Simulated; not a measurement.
FeCO3, single point

System: FeCO3, the coordinates of a database entry, unrelaxed (space group R-3c); the cell holds 10 atoms. Forces or pressure are large there, so the entry is far from the computed equilibrium and may be faulty or of a sample under other conditions. Source: COD entry 9016499, which need not be the ambient phase.

Level of theory: DFT, PBE, PAW, plane waves, scalar-relativistic.

Input:

```yaml
crystal:
  lattice:
    - [2.1860015, 1.26208856, 4.24]
    - [-2.1860015, 1.26208856, 4.24]
    - [0.0, -2.52417711, 4.24]
  atoms:
    - { symbol: Fe, position: [0.5, 0.5, 0.5], spin: 4.0, spin_axis: [0.0, 0.0, 4.0] }
    - { symbol: Fe, position: [0.0, 0.0, 0.0], spin: 4.0, spin_axis: [3.464, 0.0, 2.0] }
    - { symbol: C, position: [0.75, 0.75, 0.75] }
    - { symbol: C, position: [0.25, 0.25, 0.25] }
    - { symbol: O, position: [0.0392, 0.4608, 0.75] }
    - { symbol: O, position: [0.75, 0.0392, 0.4608] }
    - { symbol: O, position: [0.4608, 0.75, 0.0392] }
    - { symbol: O, position: [0.9608, 0.5392, 0.25] }
    - { symbol: O, position: [0.25, 0.9608, 0.5392] }
    - { symbol: O, position: [0.5392, 0.25, 0.9608] }
hamiltonian:
  xc: pbe
  pseudopotentials: { kind: paw }
  noncollinear_xc: locally_collinear
basis:
  ecutwfc: 420
kpoints:
  mp_grid: { grid: [2, 2, 2] }
scf:
  occupations: { method: gaussian, width: 0.05 }
  lower_state_search: "off"
  max_iter: 150
output:
  forces: true
  stress: true
magnetization:
  noncollinear: true
```

Command:
```sh
dft run input.yaml --threads 4 --pin off --max-ram 9216MiB --backend cpu --events-out ev --progress --plain --runs-dir out
```

Output (shortened):

```
Pseudopotentials: kind: paw
Pseudopotential: Fe, paw, valence charge 16, recommended cutoff 420 eV (normal), Fe.paw
Pseudopotential: C, paw, valence charge 4, recommended cutoff 420 eV (normal), C.paw
Pseudopotential: O, paw, valence charge 6, recommended cutoff 420 eV (normal), O.paw
Functional definition: PBE
Crystal: 10 atoms, lattice volume = 70.187 Å³
Basis set: ecut = 420 eV, 1401 PW (Γ), exchange–correlation on 72×72×72 points (8 copies of the dense FFT grid, shifted against one another)
Bands: 96, of which v1, the nominal top of the filled ones, is band 76 counted from 1 (75 counted from 0)
Symmetry: 12 space group operations + 12 with time reversal
Moments: of one size on atoms that these operations exchange, one fixing the others by the rotation that the starting moments gave each, and all in one plane where the starting moments lie in one or along one axis (crystal.symmetry.detect: false holds none)
k-points: 4 of 8
Non-local potential: Fe, projectors of the file, l = 0: 3, l = 1: 2, l = 2: 3, l = 3: 1
Non-local potential: C, projectors of the file, l = 0: 2, l = 1: 2, l = 2: 1
Non-local potential: O, projectors of the file, l = 0: 2, l = 1: 2, l = 2: 1
Initial density: superposition of atomic densities (chi_scale 0.1, normalization cell, long waves kept (reshape's long-wave potential 0.01 eV rms))
Starting moments: Σ|m| = 8 μB on 2 of 10 sites
Initial wavefunctions: pseudopotential atomic-orbital guess
Functional: x = pbe(κ = 0.804, μ = 0.2195149727645171), c = pbe(β = 0.06672455060314922)
SCF iter   1: F=—  HF=-12874.052989 eV  |F-HF|=—  |Δ(HF+E_count)|=         —  Δρ=4.02e-1  dr2=1.17e2  dr2_m=1.64e1  ethr=3.10e-3  |M|=2.65e0 ∫|m|=3.13e0 μB  |m|>n=0.0e0 m-floor=0.0e0 τ_xc=1.6e-2  β_m=0.30  ⟨swp⟩=6.0  Hψ=1391  notcnv=0  defer=12
preconditioner: auto → Resta (q_TF=auto, 2.765 Å⁻¹)  ε∞=6.5  [insulator: Δε(μ)=0.106 eV  Ē_g=14.594 eV  σ=0.050 eV  W_gap=0.86  n_scr=20 (ndim 8)  ℏωp=34.3 eV  f_vac=0.000  D(μ)=3.19/eV (n_scr^D=20)  ε∞_Penn≈6.5]
spin=Noncollinear: Resta preconditioning applied to the charge; magnetization (m_x, m_y, m_z) channels mix plain (no charge-response kernel on spin).
SCF iter   2: F=—  HF=-12860.900456 eV  |F-HF|=—  |Δ(HF+E_count)|=    1.32e1  Δρ=1.34e-1  dr2=7.21e0  dr2_m=1.45e-1  ethr=3.10e-3  |M|=5.82e0 ∫|m|=6.67e0 μB  |m|>n=0.0e0 m-floor=0.0e0 τ_xc=9.2e-3  β_m=1.00  ⟨swp⟩=4.0  Hψ=899  notcnv=0  defer=46
SCF iter   3: F=—  HF=-12859.537971 eV  |F-HF|=—  |Δ(HF+E_count)|=    1.36e0  Δρ=7.31e-2  dr2=2.53e0  dr2_m=1.67e-2  ethr=3.10e-3  |M|=5.82e0 ∫|m|=6.65e0 μB  |m|>n=0.0e0 m-floor=0.0e0 τ_xc=1.8e-2  β_m=1.00  ⟨swp⟩=3.2  Hψ=764  notcnv=0  defer=46
SCF iter   4: F=—  HF=-12859.270011 eV  |F-HF|=—  |Δ(HF+E_count)|=   2.68e-1  Δρ=3.89e-2  dr2=7.46e-1  dr2_m=1.78e-1  ethr=3.10e-3  |M|=5.32e0 ∫|m|=6.08e0 μB  |m|>n=0.0e0 m-floor=0.0e0 τ_xc=1.5e-2  β_m=0.30  ⟨swp⟩=3.0  Hψ=715  notcnv=0  defer=44
SCF iter   5: F=—  HF=-12859.511094 eV  |F-HF|=—  |Δ(HF+E_count)|=   2.41e-1  Δρ=5.41e-2  dr2=1.54e0  dr2_m=7.41e-2  ethr=9.82e-4  |M|=5.89e0 ∫|m|=6.77e0 μB  |m|>n=0.0e0 m-floor=0.0e0 τ_xc=1.4e-2  β_m=1.00  ⟨swp⟩=4.2  Hψ=717  notcnv=0  defer=44
SCF iter   6: F=—  HF=-12859.248120 eV  |F-HF|=—  |Δ(HF+E_count)|=   2.63e-1  Δρ=1.65e-2  dr2=1.41e-1  dr2_m=2.13e-2  ethr=9.82e-4  |M|=5.92e0 ∫|m|=6.80e0 μB  |m|>n=0.0e0 m-floor=0.0e0 τ_xc=1.7e-2  β_m=1.00  ⟨swp⟩=3.2  Hψ=703  notcnv=0  defer=46
SCF iter   7: F=—  HF=-12859.243563 eV  |F-HF|=—  |Δ(HF+E_count)|=   4.56e-3  Δρ=7.42e-3  dr2=1.88e-2  dr2_m=1.23e-2  ethr=1.86e-4  |M|=5.89e0 ∫|m|=6.78e0 μB  |m|>n=0.0e0 m-floor=0.0e0 τ_xc=2.0e-2  β_m=0.30  ⟨swp⟩=2.0  Hψ=563  notcnv=0  defer=46
Mixer restart at iter 7: flushing history
spin-set hold released at iteration 7 (site moments contracting): the magnetisation degrees of freedom join the quasi-Newton model from the next iteration; the mixer history was flushed
SCF iter   8: F=—  HF=-12859.255361 eV  |F-HF|=—  |Δ(HF+E_count)|=   1.18e-2  Δρ=6.81e-3  dr2=5.14e-3  dr2_m=1.03e-2  ethr=2.47e-5  |M|=5.89e0 ∫|m|=6.80e0 μB  |m|>n=0.0e0 m-floor=0.0e0 τ_xc=2.4e-2  β_m=0.56  ⟨swp⟩=2.0  Hψ=427  notcnv=0  defer=44
SCF iter   9: F=—  HF=-12859.274339 eV  |F-HF|=—  |Δ(HF+E_count)|=   1.90e-2  Δρ=5.40e-3  dr2=9.58e-3  dr2_m=6.31e-3  ethr=6.76e-6  |M|=5.85e0 ∫|m|=6.85e0 μB  |m|>n=0.0e0 m-floor=0.0e0 τ_xc=3.1e-2  β_m=0.82  ⟨swp⟩=2.8  Hψ=697  notcnv=0  defer=44
[... 20 iterations left out ...]
SCF iter  30: F=—  HF=-12859.320342 eV  |F-HF|=—  |Δ(HF+E_count)|=   9.87e-4  Δρ=1.25e-2  dr2=2.96e-3  dr2_m=3.78e-2  ethr=2.39e-7  |M|=2.79e0 ∫|m|=6.58e0 μB  |m|>n=0.0e0 m-floor=0.0e0 τ_xc=4.7e-2  β_m=0.05  ⟨swp⟩=3.5  Hψ=750  notcnv=0  defer=46
SCF iter  31: F=—  HF=-12859.321887 eV  |F-HF|=—  |Δ(HF+E_count)|=   1.55e-3  Δρ=1.16e-2  dr2=1.45e-3  dr2_m=3.37e-2  ethr=2.39e-7  |M|=2.72e0 ∫|m|=6.52e0 μB  |m|>n=0.0e0 m-floor=0.0e0 τ_xc=5.2e-2  β_m=0.17  ⟨swp⟩=3.0  Hψ=865  notcnv=0  defer=46
SCF iter  32: F=—  HF=-12859.336455 eV  |F-HF|=—  |Δ(HF+E_count)|=   1.46e-2  Δρ=1.01e-2  dr2=1.73e-3  dr2_m=2.71e-2  ethr=2.39e-7  |M|=2.56e0 ∫|m|=6.29e0 μB  |m|>n=0.0e0 m-floor=0.0e0 τ_xc=4.1e-2  β_m=0.81  ⟨swp⟩=3.2  Hψ=917  notcnv=0  defer=46
SCF iter  33: F=—  HF=-12859.364839 eV  |F-HF|=—  |Δ(HF+E_count)|=   2.84e-2  Δρ=2.64e-2  dr2=6.81e-3  dr2_m=1.66e-1  ethr=2.39e-7  |M|=1.99e0 ∫|m|=5.54e0 μB  |m|>n=0.0e0 m-floor=0.0e0 τ_xc=3.3e-2  β_m=0.43  ⟨swp⟩=4.0  Hψ=1107  notcnv=0  defer=46  recentre
SCF iter  34: F=—  HF=-12859.315129 eV  |F-HF|=—  |Δ(HF+E_count)|=   4.97e-2  Δρ=1.23e-2  dr2=2.38e-3  dr2_m=3.59e-2  ethr=2.39e-7  |M|=2.89e0 ∫|m|=6.64e0 μB  |m|>n=0.0e0 m-floor=0.0e0 τ_xc=4.3e-2  β_m=0.64  ⟨swp⟩=4.5  Hψ=1244  notcnv=0  defer=52
SCF iter  35: F=—  HF=-12859.265172 eV  |F-HF|=—  |Δ(HF+E_count)|=   5.00e-2  Δρ=2.91e-2  dr2=1.09e-2  dr2_m=2.08e-1  ethr=2.39e-7  |M|=3.11e0 ∫|m|=6.87e0 μB  |m|>n=0.0e0 m-floor=0.0e0 τ_xc=5.3e-2  β_m=0.49  ⟨swp⟩=4.0  Hψ=1115  notcnv=0  defer=46  recentre
SCF iter  36: F=—  HF=-12859.329241 eV  |F-HF|=—  |Δ(HF+E_count)|=   6.41e-2  Δρ=1.02e-2  dr2=2.16e-3  dr2_m=2.74e-2  ethr=2.39e-7  |M|=2.79e0 ∫|m|=6.45e0 μB  |m|>n=0.0e0 m-floor=0.0e0 τ_xc=4.4e-2  β_m=0.08  ⟨swp⟩=4.2  Hψ=1142  notcnv=0  defer=40
SCF iter  37: F=—  HF=-12859.338782 eV  |F-HF|=—  |Δ(HF+E_count)|=   9.54e-3  Δρ=9.18e-3  dr2=2.84e-3  dr2_m=2.44e-2  ethr=2.39e-7  |M|=2.72e0 ∫|m|=6.28e0 μB  |m|>n=0.0e0 m-floor=0.0e0 τ_xc=4.2e-2  β_m=0.56  ⟨swp⟩=3.0  Hψ=873  notcnv=0  defer=42
SCF iter  38: F=—  HF=-12859.432696 eV  |F-HF|=—  |Δ(HF+E_count)|=   9.39e-2  Δρ=5.96e-2  dr2=4.10e-2  dr2_m=8.47e-1  ethr=2.39e-7  |M|=1.76e0 ∫|m|=4.64e0 μB  |m|>n=0.0e0 m-floor=0.0e0 τ_xc=3.2e-2  ⟨swp⟩=1.0  Hψ=1607  notcnv=0
Mixer restart at iter 38: flushing history
iteration 38: the SCF's residuals had fallen too slowly under its mixing. It goes on by minimising its free energy, and can end on another state than longer mixing would; under `scf.algorithm: density_mixing` no SCF does so, but by `scf.convergence.dm_fallback`
SCF iter  39: F=—  HF=-12861.271585 eV  |F-HF|=—  |Δ(HF+E_count)|=    1.84e0  Δρ=1.40e-2  dr2=7.18e-2  dr2_m=4.69e-2  ethr=2.39e-7  |M|=2.54e-5 ∫|m|=1.12e-1 μB  |m|>n=0.0e0 m-floor=0.0e0 τ_xc=6.8e-4  ⟨swp⟩=11.8  Hψ=3733  notcnv=0
SCF iter  40: F=—  HF=-12861.255828 eV  |F-HF|=—  |Δ(HF+E_count)|=   1.58e-2  Δρ=2.97e-3  dr2=7.85e-3  dr2_m=2.04e-3  ethr=2.39e-7  |M|=5.46e-7 ∫|m|=2.91e-2 μB  |m|>n=0.0e0 m-floor=0.0e0 τ_xc=5.8e-5  ⟨swp⟩=9.5  Hψ=2387  notcnv=0
SCF iter  41: F=—  HF=-12861.253998 eV  |F-HF|=—  |Δ(HF+E_count)|=   1.83e-3  Δρ=4.25e-4  dr2=4.26e-5  dr2_m=3.99e-5  ethr=2.39e-7  |M|=5.34e-8 ∫|m|=7.84e-3 μB  |m|>n=0.0e0 m-floor=0.0e0 τ_xc=2.8e-6  ⟨swp⟩=8.8  Hψ=2265  notcnv=0
SCF iter  42: F=—  HF=-12861.254008 eV  |F-HF|=—  |Δ(HF+E_count)|=   1.05e-5  Δρ=5.20e-5  dr2=1.29e-6  dr2_m=7.38e-8  ethr=5.60e-8  |M|=1.71e-8 ∫|m|=4.45e-4 μB  |m|>n=0.0e0 m-floor=0.0e0 τ_xc=2.9e-8  ⟨swp⟩=5.0  Hψ=1563  notcnv=0
SCF iter  43: F=—  HF=-12861.254008 eV  |F-HF|=—  |Δ(HF+E_count)|=   4.15e-7  Δρ=1.21e-5  dr2=5.26e-8  dr2_m=1.93e-9  ethr=1.32e-10  |M|=3.55e-13 ∫|m|=3.46e-5 μB  |m|>n=0.0e0 m-floor=0.0e0 τ_xc=4.6e-10  ⟨swp⟩=5.0  Hψ=1695  notcnv=0
SCF iter  44: F=—  HF=-12861.254008 eV  |F-HF|=—  |Δ(HF+E_count)|=   1.94e-8  Δρ=3.02e-6  dr2=3.26e-9  dr2_m=3.23e-10  ethr=6.92e-11  |M|=2.08e-14 ∫|m|=1.32e-5 μB  |m|>n=0.0e0 m-floor=0.0e0 τ_xc=2.5e-11  ⟨swp⟩=2.5  Hψ=1303  notcnv=0
SCF iter  45: F=-12861.254008 eV  HF=-12861.254008 eV  |F-HF|=5.33e-10  |Δ(HF+E_count)|=  6.98e-10  Δρ=9.56e-7  dr2=6.23e-10  dr2_m=3.46e-11  ethr=4.29e-12  |M|=5.78e-15 ∫|m|=5.53e-6 μB  |m|>n=0.0e0 m-floor=0.0e0 τ_xc=3.0e-13  ⟨swp⟩=1.2  Hψ=1081  notcnv=0
SCF iter  46: F=-12861.254008 eV  HF=-12861.254008 eV  |F-HF|=5.29e-10  |Δ(HF+E_count)|=    0.00e0  Δρ=9.56e-7  dr2=6.23e-10  dr2_m=3.45e-11  ethr=1.00e-12  |M|=3.85e-15 ∫|m|=5.53e-6 μB  |m|>n=0.0e0 m-floor=0.0e0 τ_xc=3.0e-13  ⟨swp⟩=1.0  Hψ=1086  notcnv=0
WARN: the starting moments were not kept: the SCF closed with an absolute magnetisation of 5.5e-6 μB, where they sum to 8 μB in size (2 sites). That is at most 0.1 of that sum. Measured as dr2_m measures the in/out step, that magnetisation stands 1.1e-11 eV from none, at or under the dr2_threshold of 1.0e-7 eV: it is no larger than a step whose dr2_m would equal this threshold. The system may hold no moment; this SCF shows only that its start led to no more than that. [...]
SCF 1 converged in 46 iterations: F = -12861.254008 eV  dr2 = 6.23e-10
  greatest PAW one-centre occupation: 1.001 electrons in one spin orbital (limit 2), on the Fe atom at site 1 (counted from 0), in its partial waves of l = 1
SCF converged after 46 iterations
Stability not checked: this state was not tested for a lower state beside it, because this non-collinear magnet's GGA is evaluated by the locally collinear projection, under which the energy is not smooth in the magnetisation (locally_collinear_gga; see scf.lower_state_search)
Magnetization: |M| = 0.0000 μB,  M = (+0.0000, -0.0000, +0.0000) μB
Absolute magnetization: 0.0000 μB (∫|m|, with the PAW one-centre terms)
  site 0: m = (+0.0000, -0.0000, -0.0000) μB, |m| = 0.0000 μB  (R = 0.78 Å)
  site 1: m = (-0.0000, +0.0000, +0.0000) μB, |m| = 0.0000 μB  (R = 0.78 Å)
  site 2: m = (-0.0000, -0.0000, -0.0000) μB, |m| = 0.0000 μB  (R = 0.52 Å)
  site 3: m = (-0.0000, +0.0000, -0.0000) μB, |m| = 0.0000 μB  (R = 0.52 Å)
  site 4: m = (-0.0000, -0.0000, -0.0000) μB, |m| = 0.0000 μB  (R = 0.52 Å)
  site 5: m = (-0.0000, +0.0000, -0.0000) μB, |m| = 0.0000 μB  (R = 0.52 Å)
  site 6: m = (-0.0000, +0.0000, -0.0000) μB, |m| = 0.0000 μB  (R = 0.52 Å)
  site 7: m = (-0.0000, +0.0000, -0.0000) μB, |m| = 0.0000 μB  (R = 0.52 Å)
  site 8: m = (-0.0000, +0.0000, -0.0000) μB, |m| = 0.0000 μB  (R = 0.52 Å)
  site 9: m = (-0.0000, +0.0000, -0.0000) μB, |m| = 0.0000 μB  (R = 0.52 Å)
Free energy (F): -12861.254008 eV
Harris-Foulkes:  -12861.254008 eV  (|F-HF|=5.29e-10)
Internal energy: -12861.254008 eV  (E = F + TS)
E sigma→0 (E₀):  -12861.254008 eV
Fermi energy:    15.381266 eV
--- Per-component energies (eV) ---
  E_band       = -449.765296
  E_kinetic    = 1970.318663
  E_local      = -6803.172650  (includes V_loc(G=0)·N_el)
  E_nonlocal   = 790.669062
  E_hartree    = 2707.267759
  E_xc         = -775.844787
  E_vxc        = -990.152491  (∫ρ·V_xc dr)
  E_paw        = -3886.668382  (= ΣΔE_a)
  E_vpaw       = -831.979926  (= ΣTr[D̂ρ^β])
  E_aug_tail   = 0.016843  (compensation charges beyond the density's cutoff)
  E_ewald      = -6863.840516
  E_smearing   = -0.000000  (= −TS)
  E_closure    = -0.000000  (closes the sum)
  Σ components = -12861.254008   (vs F -12861.254008, Δ=0.00e0)
--- Forces (eV/Å), atoms counted from 1 ---
  atom   1  Fe    -0.00000000     0.00000000    -0.00000000
  atom   2  Fe     0.00000000    -0.00000000     0.00000000
  atom   3  C      0.00000000    -0.00000000    -0.00000000
  atom   4  C     -0.00000000     0.00000000    -0.00000000
  atom   5  O      0.99363876     0.00000000    -0.00000000
  atom   6  O     -0.49681938     0.86051640    -0.00000000
  atom   7  O     -0.49681938    -0.86051640     0.00000000
  atom   8  O     -0.99363876    -0.00000000     0.00000000
  atom   9  O      0.49681938    -0.86051640     0.00000000
  atom  10  O      0.49681938     0.86051640    -0.00000000
  max |Σ_I F_I| component: 3.33e-16 eV/Å
--- Stress (GPa, compression-positive) ---
       48.241820      -0.000000      -0.000000
       -0.000000      48.241820      -0.000000
       -0.000000      -0.000000      41.549530
  P = ⅓ Tr σ = 46.0111 GPa (460.111 kbar)
--- Band table (eV) ---
k-point 0: bands = ["-71.9713", "-71.9713", "-71.9689", "-71.9689", "-38.1326", "-38.1326", "-38.1326", "-38.1326", "-38.1321", "-38.1321", "-38.1180", "-38.1180", "-38.1180", "-38.1180", "-38.1096", "-38.1096", "-12.1457", "-12.1457", "-10.6596", "-10.6596", "-8.2758", "-8.2758", "-8.2758", "-8.2758", "-7.6651", "-7.6651", "-7.6651", "-7.6651", "2.1081", "2.1081", "2.1476", "2.1476", "2.6517", "2.6517", "3.6322", "3.6322", "3.6322", "3.6322", "3.7009", "3.7009", "3.7009", "3.7009", "6.8807", "6.8807", "7.3974", "7.3974", "7.3974", "7.3974", "8.2120", "8.2120", "8.5573", [...]
k-point 1: bands = ["-71.9701", "-71.9701", "-71.9701", "-71.9701", "-38.1261", "-38.1261", "-38.1261", "-38.1261", "-38.1255", "-38.1255", "-38.1255", "-38.1255", "-38.1208", "-38.1208", "-38.1208", "-38.1208", "-11.2822", "-11.2822", "-11.2822", "-11.2822", "-8.2375", "-8.2375", "-8.2375", "-8.2375", "-8.0779", "-8.0779", "-8.0779", "-8.0779", "2.3528", "2.3528", "2.3528", "2.3528", "3.5057", "3.5057", "3.5057", "3.5057", "4.4597", "4.4597", "4.4597", "4.4597", "5.0389", "5.0389", "5.0389", "5.0389", "7.1493", "7.1493", "7.1493", "7.1493", "7.7718", "7.7718", "7.7718", [...]
k-point 2: bands = ["-71.9705", "-71.9705", "-71.9696", "-71.9696", "-38.1363", "-38.1363", "-38.1346", "-38.1346", "-38.1338", "-38.1338", "-38.1164", "-38.1164", "-38.1125", "-38.1125", "-38.1112", "-38.1112", "-11.3867", "-11.3867", "-11.0365", "-11.0365", "-8.7069", "-8.7069", "-8.3518", "-8.3518", "-8.0041", "-8.0041", "-7.7866", "-7.7866", "2.0373", "2.0373", "3.0894", "3.0894", "3.3337", "3.3337", "3.8858", "3.8858", "3.9837", "3.9837", "4.6952", "4.6952", "5.1029", "5.1029", "5.2940", "5.2940", "6.8357", "6.8357", "7.0676", "7.0676", "8.0096", "8.0096", "8.1158", [...]
k-point 3: bands = ["-71.9701", "-71.9701", "-71.9701", "-71.9701", "-38.1253", "-38.1253", "-38.1253", "-38.1253", "-38.1253", "-38.1253", "-38.1253", "-38.1253", "-38.1210", "-38.1210", "-38.1210", "-38.1210", "-11.4519", "-11.4519", "-11.4519", "-11.4519", "-7.9860", "-7.9860", "-7.9860", "-7.9860", "-7.9860", "-7.9860", "-7.9860", "-7.9860", "1.6517", "1.6517", "1.6517", "1.6517", "3.8103", "3.8103", "3.8103", "3.8103", "3.8103", "3.8103", "3.8103", "3.8103", "5.4633", "5.4633", "5.4633", "5.4633", "7.7956", "7.7956", "7.7956", "7.7956", "7.7956", "7.7956", "7.7956", [...]
```

Gaps of semilocal functionals run low against measured ones. The mesh is coarse, so energy differences (and at times their sign) aren't converged. The program warns that the starting moments weren't kept.

The run took 76 s on 4 threads of Intel(R) Xeon(R) Platinum 8259CL CPU @ 2.50GHz (Skylake/Cascade Lake), on a shared host, peak memory 0.79 GiB.
